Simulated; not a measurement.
Crystal: Ta2O5.

```
Ta O
1.0
     3.84141    0.00000    0.00000
     0.00000    3.86272    0.00000
    -1.81894    0.00000    6.52896
Ta O
2 5
Cartesian
  0.9667 0.0000 1.3625
  1.0558 0.0000 5.1665
  1.0112 0.0000 3.2645
  2.8771 0.0000 0.8447
  -0.8547 0.0000 5.6843
  0.9311 1.9314 1.3167
  1.0914 1.9314 5.2123
```

The cell comes from a database or a generator and needn't be the stable form of this composition.

Base run:

| Property | Result |
| --- | --- |
| Program | unnamed code |
| Functional | PBE |
| Potentials or basis | built-in PAW |
| Cutoff | 420 eV (not typed: the program's choice for these potentials) |
| k mesh | 5 × 5 × 3 |
| Occupations | fermi-dirac, width 0.05 eV |
| Spin | no spin polarisation |
| Hubbard terms | Ta d U = 8 eV |

Its results: band gap on the k mesh 3.55 eV, indirect (least direct gap 4.09 eV); pressure 8.5 GPa; largest force 0.198 eV/Å.

Task: After a change of settings the same cell gave: band gap on the k mesh 3.19 eV, indirect (least direct gap 3.73 eV); pressure 7.2 GPa; largest force 0.132 eV/Å. Which change was it?
A. hubbard terms from Ta d U = 8 eV to Ta d U = 6 eV
B. hubbard terms from Ta d U = 8 eV to Ta d U = 3 eV
C. hubbard terms from Ta d U = 8 eV to none; hubbard projectors from ortho-atomic (the default) to none

Result: A.

Caveats: odd divisions of the mesh miss points on the zone boundary, where band edges often lie, so the gap on the mesh can be too wide; spin-orbit coupling is left out, which moves the levels of the heavy elements; the density of states is complete only up to the lowest level of the last band computed.

Timing: 7 timed runs behind this (inputs of 7 atoms) took 4.8 to 6 s of wall time each (median 5.9 s), on 4 threads of Arm Neoverse V1. Launch command: `dft run input.yaml --threads 4 --pin off --max-ram 11264MiB --backend cpu --events-out ev --progress --plain --runs-dir out`. The hosts were shared with other jobs. The program was a development build.
